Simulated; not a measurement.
# ZrCl, one cell by several methods

```xyz
4
Lattice="1.7050 0.9844 8.8867 -1.7050 0.9844 8.8867 0.0000 -1.9688 8.8867" Properties=species:S:1:pos:R:3 pbc="T T T"
Zr    0.0000    0.0000    3.4018
Zr    0.0000    0.0000   23.2582
Cl    0.0000    0.0000    9.8855
Cl    0.0000    0.0000   16.7745
```

Atoms are numbered in the order listed.

The geometry is COD entry 1530903, unchecked; take it as a test cell.

All numbers are computed: DFT, PBE, PAW with the program's default frozen-core files, scalar-relativistic; DFT, PBE, all-electron PAW with datasets made for the crystal, scalar-relativistic; DFT, PBE, all-electron LAPW, scalar-relativistic.

For PAW: a Γ-centred 9×9×9 k mesh, Fermi–Dirac smearing of 0.02 eV, cutoff 420 eV, no spin polarisation. The crystal-made all-electron datasets (AE datasets) take a cutoff of 240 eV at this cell. LAPW targets a basis error of 0.5 meV/atom. The runs share mesh, smearing and spin set-up. Plane-wave (PAW) pressures include the program's estimate of the Pulay term.

Stress and pressure are positive in compression.

Levels count from the Fermi level.

```tsv
quantity	PAW	AE datasets	LAPW
pressure (GPa)	0.24	0.25	0.25
stress xx (GPa)	2.54	2.55	2.55
stress zz (GPa)	-4.36	-4.35	-4.35
force on Zr1, z (eV/Å)	-5.470	-5.471	-5.471
force on Cl3, z (eV/Å)	4.150	4.151	4.151
highest filled level at T (eV)	-1.140	-1.141	-1.141
lowest empty level at T (eV)	0.125	0.125	0.125
highest filled level at Γ (eV)	-1.026	-1.027	-1.027
lowest empty level at Γ (eV)	0.148	0.148	0.148
highest filled level at H2 (eV)	-0.798	-0.799	-0.799
lowest empty level at H2 (eV)	0.817	0.817	0.817
```

PAW's pressure differs from the LAPW value by about 0.01 GPa or less.

Cost: 3 timed runs behind this (inputs of 4 atoms) took 45 s to 1.8 min of wall time each, on one thread (processor not recorded). Launch command: `dft run input.yaml --threads 1 --pin off --max-ram 3072MiB --backend cpu --events-out ev --progress --plain --runs-dir out`. The program was a development build.
